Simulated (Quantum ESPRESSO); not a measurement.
# NbIr under changes of volume

One of the cells (15.684 Å³/atom); the others are scaled copies at fixed shape and fractional positions:

```
CELL_PARAMETERS angstrom
2.85035 0.00000 0.00000
0.00000 2.85035 0.00000
0.00000 0.00000 3.86100
ATOMIC_POSITIONS crystal
Ir 0.00000 0.00000 0.00000
Nb 0.50000 0.50000 0.50000
```

| Item | Value |
| --- | --- |
| Program | Quantum ESPRESSO 7.5 |
| Functional | PBE |
| Potentials or basis | SSSP 1.3 efficiency PBE |
| Cutoff | 748 eV |
| Density cutoff | 5987 eV |
| k mesh | 9 × 9 × 7 |
| Occupations | fermi-dirac, width 0.05 eV |
| Spin | no spin polarisation |

```tsv
volume (Å³/atom)	energy over the lowest point (meV/atom)	pressure (GPa)
14.743	101.11	26.1
15.057	?	?
15.371	25.56	11.9
15.684	7.21	5.9
15.998	0.00	0.5
16.312	2.91	-4.4
16.625	14.81	-8.7
```

Q: What does the run at 15.057 Å³/atom give?

A: Energy over the lowest point 56.39 meV/atom; pressure 18.6 GPa.

Worked out: A Birch-Murnaghan fit of order 3 (a polynomial in V^(-2/3)) to the other rows has its minimum at 16.06 Å³/atom with B0 = V·E''(V) = 258 GPa and B' = 4.4 at fixed shape and positions, which overstates the stiffness. It gives 56.40 meV/atom at 15.057 Å³/atom, against the run's 56.39, and -dE/dV = 19.2 GPa, against 18.6.

Energies are extrapolated to zero smearing.

Timing: 7 timed runs behind this (PBE single point; inputs of 2 atoms) took 18 to 21 s of wall time each (median 20 s), on one thread of Intel Xeon 6975P-C (Granite Rapids). Launch command: `OMP_NUM_THREADS=1 pw.x -in pw.in > pw.out`. The hosts were shared with other jobs.
